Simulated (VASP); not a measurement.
# HfSiO4 (P4/mbm) in VASP: a series of runs

The runs below take HfSiO4 through relaxation of cell and atoms, single point, with PBE.

Program: VASP 6.6.1. These are calculated values, not measurements. Logs are shortened: lines on timing, memory, paths and dates and some standing lists are left out, and cuts for length are marked.

## Step 1: The crystal as given

The structure is tetragonal, space group P4/mbm (No. 127). Conventional cell: a = 4.549 Å, b = 4.549 Å, c = 5.561 Å, α = 90.00°, β = 90.00°, γ = 90.00°. Around Hf (site symmetry mmm) lie 8 O at 2.57 Å. Around Si (site symmetry 4/m) lie 6 O at 1.58 to 1.64 Å. O (site symmetry m2m) has 2 Si at 1.64 Å as nearest neighbours. Around O (site symmetry 4) lie 1 Si at 1.58 Å.

The cell was built by a generator and needn't be a form met in nature.

## Step 2: Relaxation of cell and atoms, PBE

INCAR

```
ALGO = Fast
EDIFF = 1E-4
EDIFFG = -0.08
ENCUT = 520
GGA = PE
IBRION = 2
ISIF = 3
ISMEAR = 0
KPAR = 2
LASPH = T
LCHARG = F
LREAL = Auto
LWAVE = F
NELM = 60
NSW = 24
PREC = Normal
SIGMA = 0.15
```

KPOINTS

```
k-points
0
Gamma
  3 3 3
```

POSCAR

```
HfSiO4
1.0
    4.5494511600      0.0000000000      0.0000000000
    0.0000000000      4.5494511600      0.0000000000
    0.0000000000      0.0000000000      5.5607408100
Hf Si O
2 2 8
Direct
    0.0000000000      0.5000000000      0.5000000000
    0.5000000000      0.0000000000      0.5000000000
    0.0000000000      0.0000000000      0.0000000000
    0.5000000000      0.5000000000      0.0000000000
    0.2989000100      0.7989000100      0.0000000000
    0.2010999900      0.2989000100      0.0000000000
    0.7010999900      0.2010999900      0.0000000000
    0.7989000100      0.7010999900      0.0000000000
    0.0000000000      0.0000000000      0.2842000100
    0.5000000000      0.5000000000      0.7157999900
    0.0000000000      0.0000000000      0.7157999900
    0.5000000000      0.5000000000      0.2842000100
```

Potentials or basis: VASP PAW PBE potentials, release 64 (Hf_pv, Si, O).

On the command line:

```bash
$ cat potpaw_PBE.64/Hf_pv/POTCAR potpaw_PBE.64/Si/POTCAR potpaw_PBE.64/O/POTCAR > POTCAR
$ mpirun -np 2 vasp_std > vasp.out
```

OUTCAR:

```text
EDIFF = 1E-4
   EDIFFG = -0.08
   ENCUT = 520
   GGA = PE
   IBRION = 2
   ISIF = 3
   ISMEAR = 0
   LASPH = T
   LREAL = Auto
   NELM = 60
   NSW = 24
   PREC = Normal

 ion  position               nearest neighbor table
   1  0.000  0.500  0.500-   9 2.57  10 2.57  11 2.57  12 2.57   9 2.57  11 2.57  10 2.57  12 2.57
                             2 3.22   2 3.22   2 3.22   2 3.22
   2  0.500  0.000  0.500-   9 2.57  10 2.57  11 2.57  12 2.57  10 2.57  12 2.57   9 2.57  11 2.57
                             1 3.22   1 3.22   1 3.22   1 3.22
   3  0.000  0.000  0.000-   9 1.58  11 1.58   7 1.64   8 1.64   5 1.64   6 1.64
   4  0.500  0.500  0.000-  10 1.58  12 1.58   7 1.64   8 1.64   5 1.64   6 1.64
   5  0.299  0.799  0.000-   3 1.64   4 1.64
   6  0.201  0.299  0.000-   3 1.64   4 1.64
   7  0.701  0.201  0.000-   3 1.64   4 1.64
   8  0.799  0.701  0.000-   3 1.64   4 1.64
   9  0.000  0.000  0.284-   3 1.58   2 2.57   1 2.57   1 2.57   2 2.57
  10  0.500  0.500  0.716-   4 1.58   2 2.57   1 2.57   2 2.57   1 2.57
  11  0.000  0.000  0.716-   3 1.58   2 2.57   1 2.57   1 2.57   2 2.57
  12  0.500  0.500  0.284-   4 1.58   2 2.57   1 2.57   2 2.57   1 2.57

  LATTYP: Found a simple tetragonal cell.
 ALAT       =     4.5494511600
 C/A-ratio  =     1.2222882749

  Lattice vectors:

 A1 = (   4.5494511600,   0.0000000000,   0.0000000000)
 A2 = (   0.0000000000,   4.5494511600,   0.0000000000)
 A3 = (   0.0000000000,   0.0000000000,   5.5607408100)

Analysis of symmetry for initial positions (statically):
=====================================================================
 Subroutine PRICEL returns:
 Original cell was already a primitive cell.

 Routine SETGRP: Setting up the symmetry group for a
 simple tetragonal supercell.

 Subroutine GETGRP returns: Found 16 space group operations
 (whereof  8 operations were pure point group operations)
 out of a pool of 16 trial point group operations.

The static configuration has the point symmetry C_4h.
 The point group associated with its full space group is D_4h.

Analysis of symmetry for dynamics (positions and initial velocities):
=====================================================================
 Subroutine PRICEL returns:
 Original cell was already a primitive cell.

 Routine SETGRP: Setting up the symmetry group for a
 simple tetragonal supercell.

 Subroutine GETGRP returns: Found 16 space group operations
 (whereof  8 operations were pure point group operations)
 out of a pool of 16 trial point group operations.

The dynamic configuration has the point symmetry C_4h.
 The point group associated with its full space group is D_4h.

 Subroutine INISYM returns: Found 16 space group operations
 (whereof  8 operations are pure point group operations),
[... 106 lines left out ...]
   TEBEG  =    0.0;   TEEND  =   0.0 temperature during run
   PSTRESS=    0.0 pullay stress
   NELECT =      76.0000    total number of electrons
   NUPDOWN=      -1.0000    fix difference up-down
   EMIN   =  10.00;   EMAX   =-10.00  energy-range for DOS
   EFERMI =   0.00;   METHOD = LEGACY
   ISMEAR =     0;   SIGMA  =   0.15  broadening in eV -4-tet -1-fermi 0-gaus
   EFERMI_NEDOS =   21; number of points for ismear=-14 and -15
   IALGO  =     68    algorithm
   IMIX   =      4    mixing-type and parameters
     AMIX     =   0.40;   BMIX     =  1.00
     AMIX_MAG =   1.60;   BMIX_MAG =  1.00
  volume/ion in A,a.u.               =       9.59        64.72
  Fermi-wavevector in a.u.,A,eV,Ry     =   1.425594  2.693982 27.651362  2.032318
  Thomas-Fermi vector in A             =   2.545961
   LORBIT       =      0    0 simple, 1 ext, 2 COOP (PROOUT), +10 PAW based schemes
   GGA     = PE    functional components
   LHFCALC =     F    Hartree Fock is set to
   AEXX    =    0.0000 exact exchange contribution
   IVDW    =     0    specifies the selected vdW correction
   LEPSILON=     F    determine dielectric tensor
   LRPA    =     F    only Hartree local field effects (RPA)
 conjugate gradient relaxation of ions
 non-spin polarized calculation
 RMM-DIIS sequential band-by-band and
 Gauss-broadening in eV      SIGMA  =   0.15
  energy-cutoff  :      520.00
  volume of cell :      115.09
 maximum number of plane-waves:      3127
   NGX = 17   NGY = 17   NGZ = 21

--------------------------------------- Ionic step        1  -------------------------------------------

 number of electron      76.0000040 magnetization

 Free energy of the ion-electron system (eV)
  ---------------------------------------------------
  ext. energy  EPLUGINS =         0.00000000
  ---------------------------------------------------
  free energy    TOTEN  =       -89.36051385 eV

  energy without entropy =      -89.26456134  energy(sigma->0) =      -89.31253760

------------------------ aborting loop because EDIFF is reached ----------------------------------------

  FORCE on cell =-STRESS in cart. coord.  units (eV):
  Direction    XX          YY          ZZ          XY          YZ          ZX
  --------------------------------------------------------------------------------------
  -------------------------------------------------------------------------------------
  Total        9.9087768      9.9087768     37.4257626      0.0000000     -0.0000000      0.0000000
  in kB      137.9367411    137.9367411    520.9914231      0.0000000     -0.0000000      0.0000000
  external PRESSURE =     265.6216351 kB  Pullay stress =       0.0000000 kB
[... 119 lines left out ...]
  FREE ENERGIE OF THE ION-ELECTRON SYSTEM (eV)
  ---------------------------------------------------
  free  energy   TOTEN  =       -93.4131579004 eV

  energy  without entropy=      -93.3002255530  energy(sigma->0) =      -93.35669173

[... ionic steps 4 to 15 ...]

--------------------------------------- Ionic step       16  -------------------------------------------

 number of electron      76.0000009 magnetization

------------------------ aborting loop because EDIFF is reached ----------------------------------------
[... 87 lines left out ...]
--------------------------------------- Ionic step       18  -------------------------------------------

 number of electron      75.9999983 magnetization

 Free energy of the ion-electron system (eV)
  ---------------------------------------------------
  ext. energy  EPLUGINS =         0.00000000
  ---------------------------------------------------
  free energy    TOTEN  =       -94.33848385 eV

  energy without entropy =      -94.26883217  energy(sigma->0) =      -94.30365801

 E-fermi :   6.3587     XC(G=0): -11.8028

 val. band max:        6.3412502168   @ k =   0.3333   0.0000   0.0000
 cond. band min:       6.3594534507   @ k =   0.3333   0.0000   0.3333
 fundamental gap:      0.0182032339
 Fermi energy:         6.3586750975

 k-point     1 :       0.0000    0.0000    0.0000
  band No.  band energies     occupation
      1     -26.4490      2.00000
      2     -26.3446      2.00000
      3     -26.2941      2.00000
      4     -26.2941      2.00000
      5     -25.9269      2.00000
      6     -25.9269      2.00000
[... 316 lines left out ...]
  FREE ENERGIE OF THE ION-ELECTRON SYSTEM (eV)
  ---------------------------------------------------
  free  energy   TOTEN  =       -94.3384838549 eV

  energy  without entropy=      -94.2688321686  energy(sigma->0) =      -94.30365801

 reached required accuracy - stopping structural energy minimisation
```

OSZICAR:

```text
N       E                     dE             d eps       ncg     rms          rms(c)
DAV:   1     0.488988987505E+03    0.48899E+03   -0.44139E+04   540   0.167E+03
DAV:   2    -0.855335668494E+02   -0.57452E+03   -0.55491E+03   684   0.402E+02
DAV:   3    -0.117770344595E+03   -0.32237E+02   -0.32106E+02   606   0.917E+01
[... 193 lines left out ...]
DAV:   1    -0.943386532504E+02   -0.20314E-02   -0.50766E-01   540   0.387E+00    0.307E-01
RMM:   2    -0.943386964326E+02   -0.43182E-04   -0.99589E-03   540   0.530E-01    0.158E-01
RMM:   3    -0.943390011395E+02   -0.30471E-03   -0.16698E-03   531   0.181E-01    0.247E-01
RMM:   4    -0.943384964930E+02    0.50465E-03   -0.58619E-04   430   0.113E-01    0.758E-02
RMM:   5    -0.943384838549E+02    0.12638E-04   -0.12872E-04   296   0.518E-02
  18 F= -.94338484E+02 E0= -.94303658E+02  d E =-.187052E-02
```

It took 2.7 min on 2 MPI ranks of Intel Xeon Platinum 8259CL at 2.50GHz (Skylake/Cascade Lake), shared host; peak memory 0.18 GiB.

What came out:

```yaml
Free_energy: -94.3385 eV
Relaxed_volume: 9.90 Å³/atom
Relaxed_cell: a = 4.455 Å, b = 4.455 Å, c = 5.986 Å, α = 90.00°, β = 90.00°, γ = 90.00°
Space_group_after_relaxing_to_0.05_Å: P4/mbm (No. 127)
Energy_gained_by_relaxing: 414.8 meV/atom
Ionic_steps: 18
Pressure_after_relaxing: 0.0 GPa
Largest_force_after_relaxing: 0.045 eV/Å
Band_gap_on_the_k_mesh: none (metal or under the smearing width)
```

Forces on the atoms (eV/Å):
```
Hf   0.000  0.000  0.000
Hf   0.000  0.000  0.000
Si   0.000  0.000  0.000
Si   0.000  0.000  0.000
O    0.032  0.032  0.000
O   -0.032  0.032  0.000
O   -0.032 -0.032  0.000
O    0.032 -0.032  0.000
O    0.000  0.000  0.016
O    0.000  0.000 -0.016
O    0.000  0.000 -0.016
O    0.000  0.000  0.016
```

The path:
| step | energy change (eV) | largest force (eV/Å) | pressure (GPa) | volume (Å³) |
| --- | --- | --- | --- | --- |
| 1 | 0.0000 | 10.0258 | 26.56 | 115.09 |
| 2 | 3.1211 | 7.7423 | -15.28 | 143.17 |
| 3 | -4.0526 | 1.3617 | -7.04 | 124.60 |
| 4 | -4.1138 | 0.8829 | -5.23 | 123.71 |
| 5 | -4.1293 | 0.9203 | -4.12 | 123.07 |
| 6 | -4.5517 | 1.3028 | 2.66 | 119.73 |
| 7 | -4.5951 | 1.4220 | 7.02 | 118.17 |
| 8 | -4.8209 | 0.9652 | 3.19 | 119.36 |
| 9 | -4.8808 | 0.3278 | 0.59 | 120.34 |
| 10 | -4.8812 | 0.3874 | 0.84 | 120.26 |
| 11 | -4.9328 | 0.2492 | -0.85 | 120.56 |
| 12 | -4.9440 | 0.3441 | -2.36 | 120.77 |
| 13 | -4.9695 | 0.2212 | -0.96 | 119.55 |
| 14 | -4.9757 | 0.0926 | 0.57 | 118.38 |
| 15 | -4.9761 | 0.0969 | 0.47 | 118.55 |
| 16 | -4.9759 | 0.1339 | 0.17 | 118.75 |
| 17 | -4.9761 | 0.1088 | 0.36 | 118.62 |
| 18 | -4.9780 | 0.0451 | -0.01 | 118.82 |

Final structure:
```yaml
crystal:
  lattice:
    - [4.45519, 0.00000, 0.00000]
    - [0.00000, 4.45519, 0.00000]
    - [0.00000, 0.00000, 5.98604]
  atoms:
    - { symbol: Hf, position: [0.00000, 0.50000, 0.50000] }
    - { symbol: Hf, position: [0.50000, 0.00000, 0.50000] }
    - { symbol: Si, position: [0.00000, 0.00000, 0.00000] }
    - { symbol: Si, position: [0.50000, 0.50000, 0.00000] }
    - { symbol: O, position: [0.32877, 0.82877, 0.00000] }
    - { symbol: O, position: [0.17123, 0.32877, 0.00000] }
    - { symbol: O, position: [0.67123, 0.17123, 0.00000] }
    - { symbol: O, position: [0.82877, 0.67123, 0.00000] }
    - { symbol: O, position: [0.00000, 0.00000, 0.31803] }
    - { symbol: O, position: [0.50000, 0.50000, 0.68197] }
    - { symbol: O, position: [0.00000, 0.00000, 0.68197] }
    - { symbol: O, position: [0.50000, 0.50000, 0.31803] }
```

Caveat: the k mesh is coarse (spacing up to 0.46 Å⁻¹), so the values aren't converged; the relaxation stopped at a loose force limit of 0.08 eV/Å, so its end isn't a converged minimum. Spin-orbit coupling is left out, which matters for the levels of Hf.

## Step 3: Single point, PBE

This run uses another cell than the first one, of 10.73 Å³/atom, 1.119 times its volume.

INCAR

```
SYSTEM = HfSiO4
ALGO = Normal ; EDIFF = 1E-5
ENCUT = 520 ; GGA = PE
ISIF = 2 ; ISMEAR = 0
KPAR = 2 ; LASPH = .TRUE.
LCHARG = .FALSE. ; LREAL = .FALSE.
LWAVE = .FALSE. ; NELM = 60
PREC = Accurate ; SIGMA = 0.05
```

KPOINTS

```
k-points
0
G
  5 5 5
  0 0 0
```

POSCAR

```
HfSiO4
1.0
   -3.2862501100      3.2862501100      2.9816000500
    3.2862501100     -3.2862501100      2.9816000500
    3.2862501100      3.2862501100     -2.9816000500
Hf Si O
2 2 8
Direct
    0.7500000000      0.2500000000      0.5000000000
    0.0000000000      0.0000000000      0.0000000000
    0.2500000000      0.7500000000      0.5000000000
    0.5000000000      0.5000000000      0.0000000000
    0.1353000000      0.3197999800      0.8155000200
    0.0697999800      0.7542999700      0.6844999800
    0.5042999700      0.3197999800      0.1844999800
    0.0697999800      0.3853000000      0.3155000200
    0.6147000000      0.9302000200      0.6844999800
    0.6802000200      0.8647000000      0.1844999800
    0.2457000300      0.9302000200      0.3155000200
    0.6802000200      0.4957000300      0.8155000200
```

Potentials or basis: VASP PAW PBE potentials, release 64 (Hf_pv, Si, O).

On the command line:

```bash
$ cat potpaw_PBE.64/Hf_pv/POTCAR potpaw_PBE.64/Si/POTCAR potpaw_PBE.64/O/POTCAR > POTCAR
$ mpirun -np 2 vasp_std > vasp.out
```

OUTCAR:

```text
SYSTEM = HfSiO4
   EDIFF = 1E-5
   ENCUT = 520
   GGA = PE
   ISIF = 2
   ISMEAR = 0
   LASPH = .TRUE.
   LREAL = .FALSE.
   NELM = 60
   PREC = Accurate

 ion  position               nearest neighbor table
   1  0.750  0.250  0.500-   7 2.11  12 2.11  10 2.11   5 2.11   8 2.26   9 2.26   6 2.26  11 2.26
                             3 2.98   3 2.98   2 3.61   2 3.61   2 3.61   2 3.61
   2  0.000  0.000  0.000-   6 2.11  11 2.11   9 2.11   8 2.11  10 2.26   5 2.26   7 2.26  12 2.26
                             4 2.98   4 2.98   1 3.61   1 3.61   1 3.61   1 3.61
   3  0.250  0.750  0.500-   8 1.62   9 1.62   6 1.62  11 1.62   1 2.98   1 2.98
   4  0.500  0.500  0.000-   5 1.62  10 1.62   7 1.62  12 1.62   2 2.98   2 2.98
   5  0.135  0.320  0.816-   4 1.62   1 2.11   2 2.26
   6  0.070  0.754  0.684-   3 1.62   2 2.11   1 2.26
   7  0.504  0.320  0.184-   4 1.62   1 2.11   2 2.26
   8  0.070  0.385  0.316-   3 1.62   2 2.11   1 2.26
   9  0.615  0.930  0.684-   3 1.62   2 2.11   1 2.26
  10  0.680  0.865  0.184-   4 1.62   1 2.11   2 2.26
  11  0.246  0.930  0.316-   3 1.62   2 2.11   1 2.26
  12  0.680  0.496  0.816-   4 1.62   1 2.11   2 2.26
[... 1071 lines left out ...]
     45      10.9401      0.00000

------------------------ aborting loop because EDIFF is reached ----------------------------------------

  FORCE on cell =-STRESS in cart. coord.  units (eV):
  Direction    XX          YY          ZZ          XY          YZ          ZX
  --------------------------------------------------------------------------------------
  -------------------------------------------------------------------------------------
  Total        4.3588211      4.3588211      5.2887094      0.0000000      0.0000000      0.0000000
  in kB       54.2211874     54.2211874     65.7884535      0.0000000      0.0000000      0.0000000
  external PRESSURE =      58.0769428 kB  Pullay stress =       0.0000000 kB

 VOLUME and BASIS-vectors are now :
 -----------------------------------------------------------------------------
  energy-cutoff  :      520.00
  volume of cell :      128.80
      direct lattice vectors                 reciprocal lattice vectors
    -3.286250110  3.286250110  2.981600050     0.000000000  0.152149101  0.167695194
     3.286250110 -3.286250110  2.981600050     0.152149101  0.000000000  0.167695194
     3.286250110  3.286250110 -2.981600050     0.152149101  0.152149101  0.000000000

 POSITION                                       TOTAL-FORCE (eV/Angst)
 -----------------------------------------------------------------------------------
      0.00000      3.28625      1.49080         0.000000     -0.000000      0.000000
      0.00000      0.00000      0.00000         0.000000     -0.000000      0.000000
      3.28625      0.00000      1.49080         0.000000     -0.000000      0.000000
      0.00000      0.00000      2.98160         0.000000     -0.000000      0.000000
      3.28625      2.07362     -1.07457         0.000000     -0.409869     -0.335948
      4.49888     -0.00000      0.41623         0.409869     -0.000000     -0.335948
     -0.00000      1.21263      1.90703         0.000000      0.409869     -0.335948
      2.07362      0.00000      0.41623        -0.409869     -0.000000     -0.335948
      3.28625      1.21263      2.56537        -0.000000      0.409869      0.335948
      1.21263      0.00000      4.05617         0.409869     -0.000000      0.335948
      3.28625     -1.21263      2.56537         0.000000     -0.409869      0.335948
      2.07362      3.28625      1.07457        -0.409869     -0.000000      0.335948
 -----------------------------------------------------------------------------------
    total drift:                                0.000000      0.000000     -0.000000

  FREE ENERGIE OF THE ION-ELECTRON SYSTEM (eV)
  ---------------------------------------------------
  free  energy   TOTEN  =      -108.5977227185 eV

  energy  without entropy=     -108.5977227185  energy(sigma->0) =     -108.59772272
```

OSZICAR:

```text
N       E                     dE             d eps       ncg     rms          rms(c)
DAV:   1     0.500701875365E+03    0.50070E+03   -0.42966E+04  1620   0.165E+03
DAV:   2    -0.957360966001E+02   -0.59644E+03   -0.58546E+03  2072   0.397E+02
DAV:   3    -0.125271575555E+03   -0.29535E+02   -0.29462E+02  1880   0.893E+01
DAV:   4    -0.125655333479E+03   -0.38376E+00   -0.38325E+00  2056   0.111E+01
DAV:   5    -0.125661350276E+03   -0.60168E-02   -0.60117E-02  1992   0.127E+00    0.719E+01
DAV:   6    -0.108587478826E+03    0.17074E+02   -0.82559E+01  1886   0.415E+01    0.597E+01
DAV:   7    -0.108617035615E+03   -0.29557E-01   -0.43215E+00  1984   0.960E+00    0.410E+01
DAV:   8    -0.108640465370E+03   -0.23430E-01   -0.64974E-01  1955   0.476E+00    0.102E+01
DAV:   9    -0.108597642286E+03    0.42823E-01   -0.24291E-01  1920   0.247E+00    0.203E+00
DAV:  10    -0.108597610259E+03    0.32026E-04   -0.11392E-02  2064   0.599E-01    0.285E-01
DAV:  11    -0.108597600344E+03    0.99156E-05   -0.97647E-04  1992   0.169E-01    0.117E-01
DAV:  12    -0.108597691212E+03   -0.90869E-04   -0.97094E-05  2032   0.512E-02    0.517E-02
DAV:  13    -0.108597722665E+03   -0.31453E-04   -0.38181E-05  1664   0.342E-02    0.319E-02
DAV:  14    -0.108597722718E+03   -0.53105E-07   -0.23329E-06  1080   0.867E-03
   1 F= -.10859772E+03 E0= -.10859772E+03  d E =-.190224E-16
```

stdout:

```text
POSCAR found type information on POSCAR HfSiO
 POSCAR found :  3 types and      12 ions
 scaLAPACK will be used
 LDA part: xc-table for (Slater+PW92), standard interpolation
 POSCAR, INCAR and KPOINTS ok, starting setup
 FFT: planning ... GRIDC
 FFT: planning ... GRID_SOFT
 FFT: planning ... GRID
 WAVECAR not read
 entering main loop
```

Wall time 60 s (2 MPI ranks of Intel Xeon Platinum 8259CL at 2.50GHz (Skylake/Cascade Lake), shared host); peak memory 0.29 GiB.

What came out:

| Quantity | Value |
| --- | --- |
| Free energy | -108.5977 eV |
| Pressure | 5.8 GPa |
| Largest force | 0.530 eV/Å |
| Band gap on the k mesh | 5.40 eV, indirect (least direct gap 5.78 eV) |

Forces on the atoms (eV/Å):
```
Hf   0.000  0.000  0.000
Hf   0.000  0.000  0.000
Si   0.000  0.000  0.000
Si   0.000  0.000  0.000
O    0.000 -0.410 -0.336
O    0.410  0.000 -0.336
O    0.000  0.410 -0.336
O   -0.410  0.000 -0.336
O    0.000  0.410  0.336
O    0.410  0.000  0.336
O    0.000 -0.410  0.336
O   -0.410  0.000  0.336
```

Caveat: spin-orbit coupling is left out, which moves the levels of the heavy elements; an odd mesh through Γ misses points on the zone boundary, where band edges often lie.
